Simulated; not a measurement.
Crystal: BaAs2Rh2.

```
Ba Rh As
1.0
    -2.03061    2.03061    6.53015
     2.03061   -2.03061    6.53015
     2.03061    2.03061   -6.53015
Ba Rh As
1 2 2
Cartesian
  0.0000 0.0000 0.0000
  2.0306 0.0000 3.2651
  0.0000 2.0306 3.2651
  0.0000 0.0000 8.4270
  0.0000 0.0000 4.6333
```

The cell is a database's computed one.

Base run:

```yaml
Program: an electronic-structure code
Functional: LDA
Potentials_or_basis: built-in PAW
Cutoff: "420 eV (not typed: the program's choice for these potentials)"
k_mesh: 7 × 7 × 7
Occupations: fermi-dirac, width 0.05 eV
Spin: spin-orbit coupling, no magnetisation
```

Its results: band gap on the k mesh none (metal or under the smearing width); pressure -5.8 GPa; largest force 0.216 eV/Å.

**Question.** After a change of settings the same cell gave: band gap on the k mesh none (metal or under the smearing width); pressure -3.2 GPa; largest force 0.019 eV/Å. Which change was it?
A. functional from LDA to PBE
B. functional from LDA to PBEsol
C. k mesh from 7 × 7 × 7 to 9 × 9 × 9; spin from spin-orbit coupling, no magnetisation to no spin polarisation; potential files from those of the base run to others of the same set

**Answer.** B.

PBEsol binds less tightly than LDA, so the same cell stands under more pressure.

Caveats: the PAW data sets come from PBE, with cores solved anew for the run's functional, which leaves a small shift of forces and pressure.

Wall-clock times with 5 atoms in the input: LDA band structure, 21 s; PBE band structure with spin-orbit coupling, 3.3 min; LDA band structure with spin-orbit coupling, 3.3 min; PBEsol band structure with spin-orbit coupling, 3.6 min. They ran on 2 threads of Intel Xeon Platinum 8259CL (Skylake/Cascade Lake). Each time covers all that its run computed. The hosts were shared, so the times are rough. The program was a development build.
